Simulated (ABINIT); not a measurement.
# NaTiO2 (R-3m) in ABINIT: single point with PBE

Aim: the single point of NaTiO2 with PBE.

Everything below comes from runs of ABINIT 10.8.3 (patched build). Logs are shortened: lines on timing, memory, paths and dates and some standing lists are left out, and cuts for length are marked. The log counts tension as positive stress, the text compression.

## (1) The crystal as given

It takes space group R-3m (No. 166, trigonal). The conventional cell has a = 3.013 Å, b = 3.013 Å, c = 16.197 Å, α = 90.00°, β = 90.00°, γ = 120.00°. Around Ti (site symmetry -3m) lie 6 O at 2.07 Å. Around Na (site symmetry -3m) lie 6 O at 2.35 Å. O (site symmetry 3m) has 3 Ti at 2.07 Å and 3 Na at 2.35 Å as nearest neighbours.

The cell comes from a database or a generator and needn't be the stable form of this composition.

## (2) Single point, PBE

run.abi

```
# Pseudopotentials
pp_dirpath "./"
pseudos "22_Ti_12_2.0_2.8_pbe_n_v1.0.psp8, 11_Na_9_1.8_2.2_pbe_v1.0.psp8, 08_O_6_1.2_1.4_pbe_n_v1.0.psp8"

# Structure
acell 3*1.0
rprim
     2.8470452222     1.6437423254    10.2027173101
    -2.8470452222     1.6437423254    10.2027173101
     0.0000000000    -3.2874846508    10.2027173101
ntypat 3
znucl 22 11 8
natom 4
typat 1 2 3 3
xred
     0.5000000000     0.5000000000     0.5000000000
     0.0000000000     0.0000000000     0.0000000000
     0.2361963900     0.2361963900     0.2361963900
     0.7638036100     0.7638036100     0.7638036100

# Plane-wave basis
ecut 35.0

# k points
kptopt 1
ngkpt 8 8 8
nshiftk 1
shiftk 0.0 0.0 0.0

# Exchange and correlation
ixc 11

# Bands and occupations
nband 21
occopt 3
tsmear 0.05 eV

# SCF cycle
nstep 100
tolvrs 1.0e-10

# Output
iomode 3
prtwf 0
prteig 0
prtebands 0
enunit 1
prtden 1
prtvha 1
prtvclmb 1
prtpot 1
prtelf 1
```

Potentials or basis: SPMS NC PBE v1.0.

The run is started by

```console
$ mpirun --bind-to none -np 4 abinit run.abi > log 2>&1
```

run.abo:

```text
.Version 10.8.3 of ABINIT
 Symmetries : space group R-3 m (#166); Bravais hR (rhombohedral)
================================================================================
 Values of the parameters that define the memory need of the present run
     intxc =       0    ionmov =       0      iscf =       7    lmnmax =       6
     lnmax =       6     mgfft =      60  mpssoang =       3    mqgrid =    3001
     natom =       4  nloc_mem =       1    nspden =       1   nspinor =       1
    nsppol =       1      nsym =      12    n1xccc =    2501    ntypat =       3
    occopt =       3   xclevel =       2
       mpw =        2852          nfft =      216000          nkpt =          65
================================================================================
================================================================================

--------------------------------------------------------------------------------
------------- Echo of variables that govern the present computation ------------
--------------------------------------------------------------------------------
 -outvars: echo values of preprocessed input variables --------
            acell      1.0000000000E+00  1.0000000000E+00  1.0000000000E+00 Bohr
              amu      4.78800000E+01  2.29897680E+01  1.59994000E+01
             ecut      3.50000000E+01 Hartree
           enunit           1
                       outvar_i_n : Printing only first  50 k-points.
              ixc          11
                       outvar_i_n : Printing only first  50 k-points.
         kptrlatt        8    0    0      0    8    0      0    0    8
          kptrlen      4.55527236E+01
            natom           4
            nband          21
            ngfft          60      60      60
             nkpt          65
            nstep         100
             nsym          12
           ntypat           3
                       prtocc : prtvol=0, do not print more k-points.
           occopt           3
        prtebands           0
           prteig           0
           prtelf           1
           prtpot           1
         prtvclmb           1
           prtvha           1
            prtwf           0
            rprim      2.8470452222E+00  1.6437423254E+00  1.0202717310E+01
                      -2.8470452222E+00  1.6437423254E+00  1.0202717310E+01
                       0.0000000000E+00 -3.2874846508E+00  1.0202717310E+01
          spgroup         166
           tolvrs      1.00000000E-10
           tsmear      1.83746611E-03 Hartree
            typat      1  2  3  3
                       outvars : Printing only first  50 k-points.
           xangst      3.3868318883E-17 -2.0930306652E-17  8.0985682292E+00
                       0.0000000000E+00  0.0000000000E+00  0.0000000000E+00
                       4.6179763681E-17  4.2655959690E-17  3.8257051598E+00
                      -2.3832716866E-16  6.0339384003E-17  1.2371431299E+01
            xcart      6.4001847033E-17 -3.9552547304E-17  1.5304075965E+01
                       0.0000000000E+00  0.0000000000E+00  0.0000000000E+00
                       8.7267105916E-17  8.0608081452E-17  7.2295349905E+00
                      -4.5037307713E-16  1.1402491037E-16  2.3378616940E+01
             xred      5.0000000000E-01  5.0000000000E-01  5.0000000000E-01
                       0.0000000000E+00  0.0000000000E+00  0.0000000000E+00
                       2.3619639000E-01  2.3619639000E-01  2.3619639000E-01
                       7.6380361000E-01  7.6380361000E-01  7.6380361000E-01
            znucl       22.00000   11.00000    8.00000

================================================================================

 chkinp: Checking input parameters for consistency.

================================================================================
== DATASET  1 ==================================================================

--- !DatasetInfo
iteration_state: {dtset: 1, }
dimensions: {natom: 4, nkpt: 65, mband: 21, nsppol: 1, nspinor: 1, nspden: 1, mpw: 2852, }
cutoff_energies: {ecut:  35.0, pawecutdg:  -1.0, }
electrons: {nelect:   3.30000000E+01, charge:   0.00000000E+00, occopt:   3.00000000E+00, tsmear:   1.83746611E-03, }
meta: {optdriver: 0, ionmov: 0, optcell: 0, iscf: 7, paral_kgb: 0, }
...

 Exchange-correlation functional for the present dataset will be:
  GGA: Perdew-Burke-Ernzerhof functional - ixc=11
  J.P.Perdew, K.Burke, M.Ernzerhof, PRL 77, 3865 (1996)

 Real(R)+Recip(G) space primitive vectors, cartesian coordinates (Bohr,Bohr^-1):
 R(1)=  2.8470452  1.6437423 10.2027173  G(1)=  0.1756207  0.1013946  0.0326710
 R(2)= -2.8470452  1.6437423 10.2027173  G(2)= -0.1756207  0.1013946  0.0326710
 R(3)=  0.0000000 -3.2874847 10.2027173  G(3)=  0.0000000 -0.2027893  0.0326710
 Unit cell volume ucvol=  2.8648059E+02 bohr^3
 Angles (23,13,12)=  3.08052608E+01  3.08052608E+01  3.08052608E+01 degrees

 getcut: wavevector=  0.0000  0.0000  0.0000  ngfft=  60  60  60
         ecut(hartree)=     35.000   => boxcut(ratio)=   2.10211

--- Pseudopotential description ------------------------------------------------
- pspini: atom type   1  psp file is ./22_Ti_12_2.0_2.8_pbe_n_v1.0.psp8
    8   11    2    4       600   0.00000      pspcod,pspxc,lmax,lloc,mmax,r2well
    5.99000000000000    2.50000000000000    0.00000000000000   rchrg,fchrg,qchrg
     nproj     2     2     2
     extension_switch     1

- pspini: atom type   2  psp file is ./11_Na_9_1.8_2.2_pbe_v1.0.psp8
    8   11    1    4       400   0.00000      pspcod,pspxc,lmax,lloc,mmax,r2well
    3.99000000000000    0.00000000000000    0.00000000000000   rchrg,fchrg,qchrg
     nproj     2     2
     extension_switch     1

- pspini: atom type   3  psp file is ./08_O_6_1.2_1.4_pbe_n_v1.0.psp8
    8   11    2    4       600   0.00000      pspcod,pspxc,lmax,lloc,mmax,r2well
    5.99000000000000    4.00000000000000    0.00000000000000   rchrg,fchrg,qchrg
     nproj     2     2     1
     extension_switch     1

   1.60639202E+03                                ecore*ucvol(ha*bohr**3)
--------------------------------------------------------------------------------

================================================================================

--- !BeginCycle
iteration_state: {dtset: 1, }
solver: {iscf: 7, nstep: 100, nline: 4, wfoptalg: 0, }
tolerances: {tolvrs: 1.00E-10, }
...

     iter   Etot(hartree)      deltaE(h)  residm     vres2
 ETOT  1  -133.31807176564    -1.333E+02 1.316E-01 4.199E+03
 ETOT  2  -130.27018939209     3.048E+00 7.578E-02 5.529E+04
 ETOT  3  -133.66991984711    -3.400E+00 2.696E-02 9.265E+02
 ETOT  4  -133.69065802219    -2.074E-02 2.805E-02 3.948E+02
 ETOT  5  -133.70437911219    -1.372E-02 2.293E-02 7.729E+01
 ETOT  6  -133.70674425495    -2.365E-03 5.271E-03 2.784E+01
 ETOT  7  -133.70781842961    -1.074E-03 3.160E-03 1.663E+00
 ETOT  8  -133.70787145677    -5.303E-05 3.955E-03 1.710E-01
 ETOT  9  -133.70787837198    -6.915E-06 3.066E-03 2.664E-03
 ETOT 10  -133.70787849614    -1.242E-07 2.270E-03 1.878E-04
 ETOT 11  -133.70787850428    -8.143E-09 1.103E-03 9.367E-07
 ETOT 12  -133.70787850434    -5.309E-11 6.349E-04 1.181E-08
 ETOT 13  -133.70787850434    -5.485E-12 1.148E-03 9.957E-10
 ETOT 14  -133.70787850434    -7.958E-13 1.035E-03 2.970E-12

 At SCF step   14       vres2   =  2.97E-12 < tolvrs=  1.00E-10 =>converged.

 Compute ELF
--------------------------------------------------------------------------------

 Compute kinetic energy density

 Compute gradient of the electron density
 Electron Localization Function (ELF) [min:0;max:1]
)     Maximum=    8.6721E-01  at reduced coord.    0.7167    0.7333    0.7333
)     Minimum=    1.7896E-03  at reduced coord.    0.2333    0.2333    0.2333
   Integrated=    9.0965E+01

--------------------------------------------------------------------------------
 End of ELF section

 Cartesian components of stress tensor (hartree/bohr^3)
  sigma(1 1)=  4.31711645E-05  sigma(3 2)=  0.00000000E+00
  sigma(2 2)=  4.31711653E-05  sigma(3 1)=  0.00000000E+00
  sigma(3 3)= -1.85690579E-04  sigma(2 1)=  0.00000000E+00

--- !ResultsGS
iteration_state: {dtset: 1, }
comment   : Summary of ground state results
lattice_vectors:
- [  2.8470452,   1.6437423,  10.2027173, ]
- [ -2.8470452,   1.6437423,  10.2027173, ]
- [  0.0000000,  -3.2874847,  10.2027173, ]
lattice_lengths: [  10.71928,   10.71928,   10.71928, ]
lattice_angles: [ 30.805,  30.805,  30.805, ] # degrees, (23, 13, 12)
lattice_volume:   2.8648059E+02
convergence: {deltae: -7.958E-13, res2:  2.970E-12, residm:  1.035E-03, diffor: null, }
etotal    :  -1.33707879E+02
entropy   :   0.00000000E+00
fermie    :   2.76386867E-01
cartesian_stress_tensor: # hartree/bohr^3
- [  4.31711645E-05,   0.00000000E+00,   0.00000000E+00, ]
- [  0.00000000E+00,   4.31711653E-05,   0.00000000E+00, ]
- [  0.00000000E+00,   0.00000000E+00,  -1.85690579E-04, ]
pressure_GPa:   9.7431E-01
xred      :
- [  5.0000E-01,   5.0000E-01,   5.0000E-01, Ti]
- [  0.0000E+00,   0.0000E+00,   0.0000E+00, Na]
- [  2.3620E-01,   2.3620E-01,   2.3620E-01,  O]
- [  7.6380E-01,   7.6380E-01,   7.6380E-01,  O]
cartesian_forces: # hartree/bohr
- [ -1.52326653E-19,  -0.00000000E+00,  -1.08420217E-19, ]
- [ -1.52326653E-19,  -0.00000000E+00,  -1.08420217E-19, ]
- [  3.99758680E-19,   1.37778973E-18,   2.67722837E-03, ]
- [ -9.51053746E-20,  -1.37778973E-18,  -2.67722837E-03, ]
force_length_stats: {min:   1.86971529E-19, max:   2.67722837E-03, mean:   1.33861418E-03, }
...

 Integrated electronic density in atomic spheres:
 ------------------------------------------------
 Atom  Sphere_radius  Integrated_density
    1        2.00000          9.48953164
    2        2.00000          7.99419724
    3        2.00000          6.25495365
    4        2.00000          6.25495365
================================================================================

 ----iterations are completed or convergence reached----

 Mean square residual over all n,k,spin=   11.971E-07; max=  10.354E-04
 reduced coordinates (array xred) for    4 atoms
       0.500000000000      0.500000000000      0.500000000000
       0.000000000000      0.000000000000      0.000000000000
       0.236196390000      0.236196390000      0.236196390000
       0.763803610000      0.763803610000      0.763803610000
 rms dE/dt=  1.9315E-02; max dE/dt=  2.7315E-02; dE/dt below (all hartree)
    1       0.000000000000      0.000000000000      0.000000000000
    2       0.000000000000      0.000000000000      0.000000000000
    3      -0.027315004211     -0.027315004211     -0.027315004211
    4       0.027315004211      0.027315004211      0.027315004211

 cartesian coordinates (angstrom) at end:
    1      0.00000000000000    -0.00000000000000     8.09856822919155
    2      0.00000000000000     0.00000000000000     0.00000000000000
    3      0.00000000000000     0.00000000000000     3.82570515980747
    4     -0.00000000000000     0.00000000000000    12.37143129857563

 cartesian forces (hartree/bohr) at end:
    1     -0.00000000000000    -0.00000000000000    -0.00000000000000
    2     -0.00000000000000    -0.00000000000000    -0.00000000000000
    3      0.00000000000000     0.00000000000000     0.00267722836780
    4     -0.00000000000000    -0.00000000000000    -0.00267722836780
 frms,max,avg= 1.0929739E-03 2.6772284E-03   0.000E+00  0.000E+00  0.000E+00 h/b

 cartesian forces (eV/Angstrom) at end:
    1     -0.00000000000000    -0.00000000000000    -0.00000000000000
    2     -0.00000000000000    -0.00000000000000    -0.00000000000000
    3      0.00000000000000     0.00000000000000     0.13766861787200
    4     -0.00000000000000    -0.00000000000000    -0.13766861787200
 frms,max,avg= 5.6202978E-02 1.3766862E-01   0.000E+00  0.000E+00  0.000E+00 e/A
 length scales=  1.000000000000  1.000000000000  1.000000000000 bohr
              =  0.529177210544  0.529177210544  0.529177210544 angstroms
 Fermi (or HOMO) energy (eV) =   7.52087   Average Vxc (eV)= -11.31192
 Eigenvalues (   eV  ) for nkpt=  65  k points:
 kpt#   1, nband= 21, wtk=  0.00195, kpt=  0.0000  0.0000  0.0000 (reduced coord)
 -50.86239  -45.14911  -27.11604  -26.95590  -26.95590  -17.17497  -17.05979  -17.05979
 -12.97479  -11.68937   -0.15718    1.61795    1.61795    3.31867    3.75539    3.75539
   7.70319    7.70319    8.32960    9.57698   10.53296
 prteigrs : prtvol=0 or 1, do not print more k-points.

--- !EnergyTerms
iteration_state     : {dtset: 1, }
comment             : Components of total free energy in Hartree
kinetic             :  6.46155367486364E+01
hartree             :  3.03141153727441E+01
xc                  : -2.31377445457244E+01
Ewald energy        : -9.54016421422294E+01
psp_core            :  5.60733276055221E+00
local_psp           : -9.44434126943995E+01
non_local_psp       : -2.12613929687485E+01
internal            : -1.33707207469169E+02
'-kT*entropy'       : -6.71035174466359E-04
total_energy        : -1.33707878504344E+02
total_energy_eV     : -3.63837672611239E+03
band_energy         : -1.75044978688377E+01
...

 Cartesian components of stress tensor (hartree/bohr^3)
  sigma(1 1)=  4.31711645E-05  sigma(3 2)=  0.00000000E+00
  sigma(2 2)=  4.31711653E-05  sigma(3 1)=  0.00000000E+00
  sigma(3 3)= -1.85690579E-04  sigma(2 1)=  0.00000000E+00

-Cartesian components of stress tensor (GPa)         [Pressure=  9.7431E-01 GPa]
- sigma(1 1)=  1.27013951E+00  sigma(3 2)=  0.00000000E+00
- sigma(2 2)=  1.27013953E+00  sigma(3 1)=  0.00000000E+00
- sigma(3 3)= -5.46320545E+00  sigma(2 1)=  0.00000000E+00

== END DATASET(S) ==============================================================
================================================================================

 -outvars: echo values of variables after computation  --------
            acell      1.0000000000E+00  1.0000000000E+00  1.0000000000E+00 Bohr
           etotal     -1.3370787850E+02
            fcart     -1.5232665277E-19 -0.0000000000E+00 -1.0842021725E-19
                      -1.5232665277E-19 -0.0000000000E+00 -1.0842021725E-19
                       3.9975868019E-19  1.3777897325E-18  2.6772283678E-03
                      -9.5105374637E-20 -1.3777897325E-18 -2.6772283678E-03
            rprim      2.8470452222E+00  1.6437423254E+00  1.0202717310E+01
                      -2.8470452222E+00  1.6437423254E+00  1.0202717310E+01
                       0.0000000000E+00 -3.2874846508E+00  1.0202717310E+01
           strten      4.3171164503E-05  4.3171165271E-05 -1.8569057897E-04
                       0.0000000000E+00  0.0000000000E+00  0.0000000000E+00
           xangst      3.3868318883E-17 -2.0930306652E-17  8.0985682292E+00
                       0.0000000000E+00  0.0000000000E+00  0.0000000000E+00
                       4.6179763681E-17  4.2655959690E-17  3.8257051598E+00
                      -2.3832716866E-16  6.0339384003E-17  1.2371431299E+01
             xred      5.0000000000E-01  5.0000000000E-01  5.0000000000E-01
                       0.0000000000E+00  0.0000000000E+00  0.0000000000E+00
                       2.3619639000E-01  2.3619639000E-01  2.3619639000E-01
                       7.6380361000E-01  7.6380361000E-01  7.6380361000E-01
 Calculation completed.
```

Run time: 97 s. Hardware: 4 MPI ranks of Arm Neoverse V2, shared host; peak memory 0.52 GiB.

Results:

* Free energy: -3638.3767 eV
* Largest force: 0.138 eV/Å
* Band gap on the k mesh: none (metal or under the smearing width)
* Valence electrons inside the program's atomic spheres: Ti 9.49; Na 7.99; O 6.25

Forces in eV/Å, atoms in the order of the input:
```
Ti   0.000  0.000  0.000
Na   0.000  0.000  0.000
O    0.000  0.000  0.138
O    0.000  0.000 -0.138
```

Levels at points of the mesh, in eV from the Fermi level:
```csv
k point,band 14,band 15,band 16,band 17,band 18,band 19,band 20,band 21
"(0.00, 0.00, 0.00)",-4.20,-3.77,-3.77,0.18,0.18,0.81,2.06,3.01
"(0.50, 0.00, 0.00)",-5.68,-4.95,-4.55,-0.45,1.43,1.49,3.13,3.33
"(0.50, 0.50, 0.00)",-5.55,-4.70,-4.56,-0.71,1.43,1.51,3.31,3.35
"(0.50, 0.50, 0.50)",-5.44,-3.83,-3.83,0.19,0.19,0.86,3.06,3.61
```

Caveat: the cutoff is too short for stress, so the log's stress isn't used; an odd number of electrons without spin polarisation forces a metal; a magnetic or distorted state may lie lower; semilocal functionals often make such compounds metallic where correlation or magnetic order opens a gap, which also shifts bond lengths.
